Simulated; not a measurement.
Au on a Si site in Si

These are results of an electronic-structure code, DFT PBE, scalar-relativistic, plane waves, PAW, not measurements. Settings: 420 eV cutoff, 2×2×2 k-mesh, Gaussian smearing of 0.01 eV, collinear spin in charge 0 alone.

Host crystal, relaxed:

```cif
data_structure
_symmetry_space_group_name_H-M 'P 1'
_symmetry_Int_Tables_number 1
_cell_length_a 3.8679
_cell_length_b 3.8679
_cell_length_c 3.8679
_cell_angle_alpha 60.000
_cell_angle_beta 60.000
_cell_angle_gamma 60.000
_cell_volume 40.92
loop_
_atom_site_label
_atom_site_type_symbol
_atom_site_fract_x
_atom_site_fract_y
_atom_site_fract_z
_atom_site_occupancy
Si1 Si 0.75000 0.75000 0.75000 1
Si2 Si 0.50000 0.50000 0.50000 1
```

Supercell of 54 atoms, rows in host cell vectors: 0 0 -3; 0 -3 0; -3 0 0. Atoms relax at the host's cell from a start displaced at random by 0.06 Å near the defect, so other minima may exist. The cell is small, so energies carry finite-size errors of tenths of an eV. The host's Kohn–Sham gap is 0.61 eV. Atoms are taken from and returned to the elements' standard states. Charged cells are corrected for image charges with the computed static dielectric tensor (mean 13.0) and aligned with the host's potential at far atoms (alignment terms reach 0.18 eV; the program doubts the alignment in some charges, where it is up to 0.18 eV). No band-filling term is added, and the Fermi level counts from the host's valence band top.

Spin-orbit coupling is left out, which matters for the bands and energies of heavy elements. Starting moments were lost in some runs.

Defect: Au on a Si site set at (0.750, 0.750, 0.750) of the host cell. Before relaxation its nearest neighbours are 4 Si at 2.37 Å.

```json
{"charge": "+1", "E_f at the valence band top (eV)": "0.73", "over the neutral state (eV)": "-0.24", "moment (μB)": "0.00", "largest move (Å)": "0.09", "atoms near the site": "4 Si at 2.45 Å"}
{"charge": "0", "E_f at the valence band top (eV)": "0.97", "over the neutral state (eV)": "0.00", "moment (μB)": "0.25", "largest move (Å)": "0.06", "atoms near the site": "4 Si at 2.42 Å"}
{"charge": "-1", "E_f at the valence band top (eV)": "1.67", "over the neutral state (eV)": "0.70", "moment (μB)": "0.00", "largest move (Å)": "0.05", "atoms near the site": "1 Si at 2.39 Å, 3 Si at 2.40 Å"}
```

Among the charges computed the stable one is +1 at the valence band top, changing to 0 at 0.24 eV. In charge -1 the extra carrier would gain by moving to a band edge of the host, so it isn't bound in the gap. In charge +1, 0, -1 the cell has partly filled bands: a level of the defect may be part filled, the carrier may sit in the host's bands, or levels may cross between the k points, so transitions that involve it are doubtful. Fractional moments come from partly filled bands of the small cell.

Cost: 4 runs of about 83 core-minutes in all, on AMD EPYC (Zen 3) (shared hosts).